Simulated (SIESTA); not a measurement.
# LaP under changes of volume

One of the cells (27.339 Å³/atom); the others are scaled copies at fixed shape and fractional positions:

```
CELL_PARAMETERS angstrom
0.00000 3.01250 3.01250
3.01250 0.00000 3.01250
3.01250 3.01250 0.00000
ATOMIC_POSITIONS crystal
La 0.00000 0.00000 0.00000
P 0.50000 0.50000 0.50000
```

- Program: SIESTA 5.4.2
- Functional: LDA
- Potentials or basis: PseudoDojo 0.4 standard (PBE and LDA files)
- Basis: DZP (energy shift 0.003 Ry; two zetas on semicore shells)
- Grid cutoff: 800 Ry
- Energy shift: 0.003 Ry
- k mesh: 8 × 8 × 8
- Occupations: fermi-dirac, width 0.05 eV
- Spin: no spin polarisation

```csv
volume (Å³/atom),energy over the lowest point (meV/atom),pressure (GPa)
25.699,9.93,3.3
26.245,?,?
26.792,0.00,-0.3
27.339,3.76,-1.9
27.886,12.41,-3.2
28.432,25.65,-4.6
28.979,43.14,-5.6
```

Q: What does the run at 26.245 Å³/atom give?

A: Energy over the lowest point 1.96 meV/atom; pressure 1.4 GPa.

Worked out: A Birch-Murnaghan fit of order 3 (a polynomial in V^(-2/3)) to the other rows has its minimum at 26.70 Å³/atom with B0 = V·E''(V) = 81 GPa and B' = 3.7. It gives 1.93 meV/atom at 26.245 Å³/atom, against the run's 1.96, and -dE/dV = 1.4 GPa, against 1.4.

Energies are extrapolated to zero smearing.

Caveats: the potentials were made for another functional, which shifts forces and pressure; the basis of atomic orbitals isn't converged, which shifts pressures, moduli and gaps.

Timing: 7 timed runs behind this (LDA single point; inputs of 2 atoms) took 37 to 46 s of wall time each (median 40 s), on one thread of Intel Xeon 6975P-C (Granite Rapids). Launch command of the longest: `siesta LaP.fdf > LaP.out 2>&1`. The hosts were shared, so the times are rough.
